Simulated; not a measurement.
Debugging a calculation of Hf3N2

Someone meant to compute Hf3N2 with PBEsol, plane waves and PAW and wrote this input. Its settings were carried over from an input for a code that works in rydberg.

```yaml
crystal:
  lattice:
    - [1.594030058, 0.9203136831, 7.9652816906]
    - [-1.594030058, 0.9203136831, 7.9652816906]
    - [0.0, -1.8406273662, 7.9652816906]
  atoms:
    - { symbol: Hf, position: [0.999074, 0.999074, 0.999074] }
    - { symbol: Hf, position: [0.776915, 0.776915, 0.776915] }
    - { symbol: Hf, position: [0.222894, 0.222894, 0.222894] }
    - { symbol: "N", position: [0.387516, 0.387516, 0.387516] }
    - { symbol: "N", position: [0.502501, 0.502501, 0.502501] }
basis:
  ecutwfc: 50
kpoints:
  mp_grid: { grid: [12, 12, 12] }
hamiltonian:
  xc: pbesol
scf:
  occupations: { method: gaussian, width: 0.1 }
  max_iter: 62
output:
  forces: true
  stress: true
  eigenvalues: true
```

Command:

```bash
dft run input.yaml --threads 1 --pin off --max-ram 2560MiB --backend cpu --events-out ev --progress --plain --runs-dir out
```

Output, shortened (HF is the Harris–Foulkes energy, dr2 the density residual in eV):

```text
Pseudopotential: Hf, paw, valence charge 26, recommended cutoff 420 eV (normal)
Pseudopotential: N, paw, valence charge 5, recommended cutoff 420 eV (normal)
Crystal: 5 atoms, lattice volume = 70.111 Å³
Basis set: ecut = 50 eV, 51 PW (Γ), FFT grids on a1−a3, a2−a3, a3, exchange–correlation on 24×24×40 points (8 copies of the dense FFT grid, shifted against one another)
Bands: 50, of which v1, the nominal top of the filled ones, is band 44 counted from 1 (43 counted from 0)
Symmetry: 6 space group operations
Space group: R3m (ITA 160), of the structure as read, at distance tolerance 4.1e-5 Å
k-points: 189 of 1728 (time reversal used)
PAW frozen core: Hf, regenerated for the run's functional, and the local potential with it (the file was generated under x = pbe(κ = 0.804, μ = 0.2195), c = pbe(β = 0.0667))
PAW frozen core: N, regenerated for the run's functional, and the local potential with it (the file was generated under x = pbe(κ = 0.804, μ = 0.2195), c = pbe(β = 0.0667))
Initial density: superposition of atomic densities, corrected by the library's trained network
SCF iter   1: HF=-46062.020034 eV  Δρ=2.97e0  dr2=5.54e3
SCF iter   2: HF=-39011.812895 eV  Δρ=8.14e-1  dr2=8.98e2
SCF iter   3: HF=-38501.480365 eV  Δρ=2.33e-1  dr2=1.01e2
SCF iter   4: HF=-38465.788626 eV  Δρ=8.40e-2  dr2=1.41e1
   ...
SCF iter  14: HF=-38462.500432 eV  Δρ=1.06e-4  dr2=2.21e-5
SCF iter  15: HF=-38462.500429 eV  Δρ=1.90e-5  dr2=7.36e-7
SCF iter  16: F=-38462.500428 eV  HF=-38462.500428 eV  Δρ=6.74e-6  dr2=7.07e-8
SCF 1 converged in 16 iterations: F = -38462.500428 eV  dr2 = 7.07e-8
SCF converged after 16 iterations
Free energy (F): -38462.500428 eV
E sigma→0 (E₀):  -38462.491143 eV
Entropy (-TS):   -0.018571 eV (-3.714 meV/atom)
Fermi energy:    37.613082 eV
--- Forces (eV/Å), atoms counted from 1 ---
  atom   1  Hf     0.00000000    -0.00000000    51.31750218
  atom   2  Hf     0.00000000     0.00000000    -5.92705044
  atom   3  Hf     0.00000000    -0.00000000   -34.51153489
  atom   4  N     -0.00000000     0.00000000     1.91268220
  atom   5  N      0.00000000    -0.00000000   -12.74634975
--- Stress (GPa, compression-positive) ---
   -19372.292145       0.000000      -0.000000
        0.000000  -19372.292145       0.000000
       -0.000000       0.000000  -19336.659594
  P = ⅓ Tr σ = -19360.4146 GPa (-193604.146 kbar)
```

Question: The run converged, but its numbers aren't those of the intended crystal and state. Why?

Answer: The fault is a cutoff meant in rydberg typed as eV. A bare number is read in eV; 1 Ry is 13.606 eV. The cure is a cutoff in eV, here the recommended one.

Mended input, as a difference (which also takes the iteration limit of the reference run):

```diff
 basis:
-  ecutwfc: 50
+  ecutwfc: 420
 scf:
-  max_iter: 62
```

Result of the mended run: no gap, a largest force of 0.286 eV/Å. The faulty run's energy lay 1819 eV per atom higher.

The mended run took 86 s on 1 thread of Arm Neoverse V2, with other jobs on the host, peak memory 0.69 GiB.